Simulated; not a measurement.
Runs of the program on TaF3. It takes space group Pm-3m (No. 221, cubic). The conventional cell has a = 3.901 Å, b = 3.901 Å, c = 3.901 Å, α = 90.00°, β = 90.00°, γ = 90.00°. Ta (site symmetry m-3m) is surrounded by 6 F at 1.95 Å. F (site symmetry 4/mmm) has 2 Ta at 1.95 Å as nearest neighbours.

```tsv
potentials or basis	cutoff (eV)	gap on the mesh (eV)	pressure (GPa)
built-in PAW earlier set	1050	none	25.7
SPMS NC	1007	none	24.8
NC	1320	none	25.6
built-in PAW earlier set	1300	none	25.7
PseudoDojo stringent (PBE files)	1796	none	25.0
PseudoDojo standard (PBE files)	1143	none	(a)
JTH PAW	1500	none	25.5
built-in PAW soft_1	420	none	25.6
```

Alike in all rows: task single point; level PBE; no spin polarisation; cell as given; k mesh 7 × 7 × 7; smearing fermi-dirac 0.05 eV.

Q: Fill in the values left out.

A: (a) 24.7.

Caveats: so large a pressure means that the cell lies far from this level's equilibrium, or that cutoff or potentials fall short (some runs).

A k mesh can miss the band edges, and the runs leave out spin-orbit coupling on Ta.

A gap of «none» marks a metal or a gap under the smearing width.

Not every run made on this cell is shown here.

Time and hardware: 8 timed runs behind this (PBE single point; inputs of 4 atoms) needed 1.5 to 9.8 s of wall time each (median 7 s), on 1 to 2 threads of Arm Neoverse V1 or Intel Xeon at 2.3 GHz. The hosts were shared, and the program was a development build.
